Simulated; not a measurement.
EuZn2P2:

```
CELL_PARAMETERS angstrom
4.06419 0.00000 0.00000
-2.03209 3.51969 0.00000
0.00000 0.00000 6.91073
ATOMIC_POSITIONS crystal
Eu 0.00000 0.00000 0.00000
Zn 0.33333 0.66667 0.63406
Zn 0.66667 0.33333 0.36594
P 0.33333 0.66667 0.27023
P 0.66667 0.33333 0.72977
```

The cell is a database's computed one.

A run of the program on this cell left the log below. Logs are shortened: lines on timing, memory, paths and dates and some standing lists are left out, and cuts for length are marked.

```text
Warning: RAYON_NUM_THREADS=2 ignored (pool sized by the plan → 2); use --threads N
Eu: projections on atomic orbitals take those of the free atom [Kr 4d10] 4f7 5s2 5p6 5d0 6s2, of charge +0.00 (hamiltonian.pseudopotentials.projection_atoms); the dataset's partial waves leave at most 1.0e-3 of an orbital's norm unspanned inside its sphere
Zn: projections on atomic orbitals take those of the free atom [Ar] 3d10 4s2, of charge +0.00 (hamiltonian.pseudopotentials.projection_atoms); the dataset's partial waves leave at most 6.8e-7 of an orbital's norm unspanned inside its sphere
P: projections on atomic orbitals take those of the free atom [Ne] 3s2 3p3, of charge +0.00 (hamiltonian.pseudopotentials.projection_atoms); the dataset's partial waves leave at most 1.0e-7 of an orbital's norm unspanned inside its sphere
scf.n_extra_bands = 12 over 26 filled bands (N_el = 51.0): the run solves 38 bands
Engine: dft, aarch64-unknown-linux-gnu
Pseudopotentials: kind: paw
Pseudopotential: Eu, paw, valence charge 17, recommended cutoff 420 eV (normal), Eu.paw
Pseudopotential: Zn, paw, valence charge 12, recommended cutoff 420 eV (normal), Zn.paw
Pseudopotential: P, paw, valence charge 5, recommended cutoff 420 eV (normal), P.paw
Functional definition: PBEsol
  exchange = pbesol_x
  correlation = pbesol_c
Crystal: 5 atoms, lattice volume = 98.856 Å³
Basis set: ecut = 420 eV, 1955 PW (Γ), exchange–correlation on 60×60×96 points (8 copies of the dense FFT grid, shifted against one another)
Bands: 39, of which v1, the nominal top of the filled ones, is band 26 counted from 1 (25 counted from 0)
Symmetry: 12 space group operations
Space group: P-3m1 (ITA 164), of the structure as read, at distance tolerance 4.6e-5 Å
Magnetic group: BNS 164.85 (UNI 1315), of the structure as read, at distance tolerance 4.6e-5 Å
k-points: 35 of 256
Non-local potential: Eu, projectors of the file, l = 0: 3, l = 1: 2, l = 2: 2, l = 3: 3
Non-local potential: Zn, projectors of the file, l = 0: 2, l = 1: 2, l = 2: 3, l = 3: 1
[... 44 lines left out ...]
Entropy (-TS):   -0.000507 eV (-0.101 meV/atom)
Fermi energy:    9.983528 eV
--- Per-component energies (eV) ---
  E_band       = 73.428745
  E_kinetic    = 756.033204
  E_local      = -5638.807273  (includes V_loc(G=0)·N_el)
  E_nonlocal   = 1776.521107
  E_hartree    = 2334.466833
  E_xc         = -571.083480
  E_vxc        = -431.152294  (∫ρ·V_xc dr)
  E_hubbard    = 0.175140  (on-site DFT+U / exact-exchange correction)
  E_vhub       = -27.581869  (the Hubbard potential's part of the band-sum identity)
  E_paw        = -10977.372889  (= ΣΔE_a)
  E_vpaw       = -1030.519181  (= ΣTr[D̂ρ^β])
  E_aug_tail   = -0.000732  (compensation charges beyond the density's cutoff)
  E_ewald      = -4391.883370
  E_core_change = 2.273733  (= ΣΔE_core)
  E_smearing   = -0.000507  (= −TS)
  E_closure    = 0.000000  (closes the sum)
  Σ components = -16709.678234   (vs F -16709.678234, Δ=0.00e0)
--- Forces (eV/Å), atoms counted from 1 ---
  atom   1  Eu    -0.00000000     0.00000000     0.00000000
  atom   2  Zn     0.00000000     0.00000000    -0.05006341
  atom   3  Zn    -0.00000000    -0.00000000     0.05006341
  atom   4  P      0.00000000     0.00000000     0.03494638
  atom   5  P     -0.00000000    -0.00000000    -0.03494638
  max |Σ_I F_I| component: 1.85e-17 eV/Å
--- Stress (GPa, compression-positive) ---
       -1.530727      -0.000000      -0.000000
       -0.000000      -1.530727       0.000000
       -0.000000       0.000000      -1.088051
  P = ⅓ Tr σ = -1.3832 GPa (-13.832 kbar)
--- Band table (eV; the first three rows and the last of 70) ---
  k-point 0 ↑: bands = ["-30.2587", "-9.3128", "-9.0603", "-9.0603", "-2.0976", "-0.6417", "2.2313", "2.2313", "2.2921", "2.2921", "2.5406", "2.5406", "2.6385", "2.6387", "2.7734", "2.7734", "4.3675", "6.8614", "6.9859", "6.9859", "7.0689", "7.1517", "7.1517", "7.2529", "8.1466", "8.1466", "9.8512", "9.8913", "9.8913", "10.6851", "10.9520", "11.5369", "12.1124", "12.1124", "12.9529", "12.9529", "14.1729", "14.1729"]
  k-point 1 ↑: bands = ["-30.2587", "-9.3147", "-9.0603", "-9.0603", "-1.9492", "-0.8537", "2.2277", "2.2277", "2.2964", "2.2964", "2.4619", "2.5428", "2.5428", "2.6554", "2.7703", "2.7703", "4.8903", "6.9003", "6.9603", "6.9603", "7.0825", "7.1531", "7.1531", "7.2530", "8.3331", "8.3331", "8.6831", "9.5174", "9.5174", "10.4359", "11.7327", "12.1625", "12.1625", "12.3188", "13.2470", "13.2470", "14.5671", "14.5671"]
  k-point 2 ↑: bands = ["-30.2587", "-9.3166", "-9.0603", "-9.0603", "-1.7098", "-1.1555", "2.2244", "2.2244", "2.3004", "2.3004", "2.3528", "2.5450", "2.5450", "2.6550", "2.7673", "2.7673", "5.4693", "6.9373", "6.9373", "6.9911", "7.1548", "7.1548", "7.2530", "7.4182", "7.4289", "8.6939", "8.6939", "9.0149", "9.0149", "10.3436", "11.9190", "12.0723", "12.0723", "13.3852", "14.0601", "14.0601", "14.5456", "14.5456"]
  k-point 34 ↓: bands = ["-27.1350", "-7.1013", "-6.9725", "-6.9295", "-0.6688", "-0.4096", "2.3890", "2.3932", "2.4068", "2.4511", "2.4755", "2.5432", "2.5446", "2.6937", "2.9119", "2.9628", "4.5517", "4.7333", "5.9543", "6.9670", "7.4421", "8.0182", "11.6990", "12.2701", "13.5854", "14.2164", "14.8462", "14.9067", "15.8979", "16.3590", "16.9471", "16.9882", "17.6871", "18.0772", "19.2171", "19.2665", "19.5250", "19.7586"]
Occupation matrices written to <dir>
```

What input gives this log?

Band structure with PBEsol+U, collinear spin, ferromagnetic start. The files as run (others can give the same):

input.yaml
```yaml
crystal:
  lattice:
    - [4.0641881185, 0.0, 0.0]
    - [-2.0320940593, 3.5196901564, 0.0]
    - [0.0, 0.0, 6.91072704]
  atoms:
    - { symbol: Eu, position: [0.0, 0.0, 0.0], spin: 7.0 }
    - { symbol: Zn, position: [0.3333333333, 0.6666666667, 0.63405857] }
    - { symbol: Zn, position: [0.6666666667, 0.3333333333, 0.36594143] }
    - { symbol: P, position: [0.3333333333, 0.6666666667, 0.27023382] }
    - { symbol: P, position: [0.6666666667, 0.3333333333, 0.72976618] }
hamiltonian:
  xc: pbesol
  pseudopotentials: { kind: paw }
  hubbard: { sites: [{ species: Eu, l: f, u_eff: 8.0 }] }
magnetization:
  spin_polarized: true
kpoints:
  mp_grid: { grid: [8, 8, 4] }
  band_path:
    path:
      - [[0.0, 0.0, 0.0], [0.5, 0.0, 0.0], [0.3333333333, 0.3333333333, 0.0], [0.0, 0.0, 0.0], [0.0, 0.0, 0.5], [0.5, 0.0, 0.5], [0.3333333333, 0.3333333333, 0.5], [0.0, 0.0, 0.5]]
      - [[0.5, 0.0, 0.5], [0.5, 0.0, 0.0]]
      - [[0.3333333333, 0.3333333333, 0.0], [0.3333333333, 0.3333333333, 0.5]]
    npoints: 14
scf:
  occupations: { method: fermi_dirac, width: 0.05 }
  n_extra_bands: 12
output:
  forces: true
  stress: true
  eigenvalues: true
  fatbands: false
```

Potentials or basis: built-in PAW.
Run with:
```sh
$ dft run input.yaml --threads 2 --pin off --max-ram 5632MiB --backend cpu --events-out ev --progress --plain --runs-dir out
```

Caveat: the magnetic or orbital state may not be the lowest; spin-orbit coupling is left out, which moves the levels of the heavy elements; a cell with one magnetic atom can't hold antiferromagnetic order, which such compounds often take; the PAW data sets come from PBE, with cores solved anew for the run's functional, which leaves a small shift of forces and pressure.

Cost: the PBEsol+U band structure behind this (5 atoms in its input) took 36 s of wall time on 2 threads of Arm Neoverse V2, with a peak memory of 0.87 GiB. The host was shared, and the program was a development build.
